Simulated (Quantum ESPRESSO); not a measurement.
YbAs under changes of volume

One of the cells (23.125 Å³/atom); the others are scaled copies at fixed shape and fractional positions:

```xyz
2
Lattice="0.0000 2.8490 2.8490 2.8490 0.0000 2.8490 2.8490 2.8490 0.0000" Properties=species:S:1:pos:R:3 pbc="T T T"
Yb    0.0000    0.0000    0.0000
As    2.8490    2.8490    2.8490
```

| Property | Result |
| --- | --- |
| Program | Quantum ESPRESSO 7.5 |
| Functional | rev-vdW-DF2 |
| Potentials or basis | SSSP 1.3 efficiency PBE |
| Cutoff | 748 eV |
| Density cutoff | 5987 eV |
| k mesh | 4 × 4 × 4 |
| Occupations | fermi-dirac, width 0.05 eV |
| Spin | collinear spin, ferromagnetic start |
| Starting moments | [1.0, 0.0] μB |

```csv
volume (Å³/atom),energy over the lowest point (meV/atom),pressure (GPa)
21.737,45.57,7.4
22.200,27.05,5.4
22.662,13.73,3.6
23.125,5.03,2.0
23.587,0.61,0.7
24.050,0.00,-0.5
24.512,?,?
```

Task: What does the run at 24.512 Å³/atom give?

Result: Energy over the lowest point 2.93 meV/atom; pressure -1.7 GPa.

Worked out: A Birch-Murnaghan fit of order 3 (a polynomial in V^(-2/3)) to the other rows has its minimum at 23.89 Å³/atom with B0 = V·E''(V) = 64 GPa and B' = 4.0. It gives 2.88 meV/atom at 24.512 Å³/atom, against the run's 2.93, and -dE/dV = -1.6 GPa, against -1.7.

Energies are extrapolated to zero smearing.

Caveats: all runs use coarse meshes; the potentials were made for another functional, which shifts forces and pressure; without U or exact exchange the f levels are misplaced, which can close gaps and shift moments and volumes.

Timing: 7 timed runs behind this (rev-vdW-DF2 single point; inputs of 2 atoms) needed 2.7 to 4.1 min of wall time each (median 3.7 min), on one thread of Arm Neoverse V1. Launch command: `OMP_NUM_THREADS=1 pw.x -in pw.in > pw.out`. The hosts were shared with other jobs, which can slow a run.
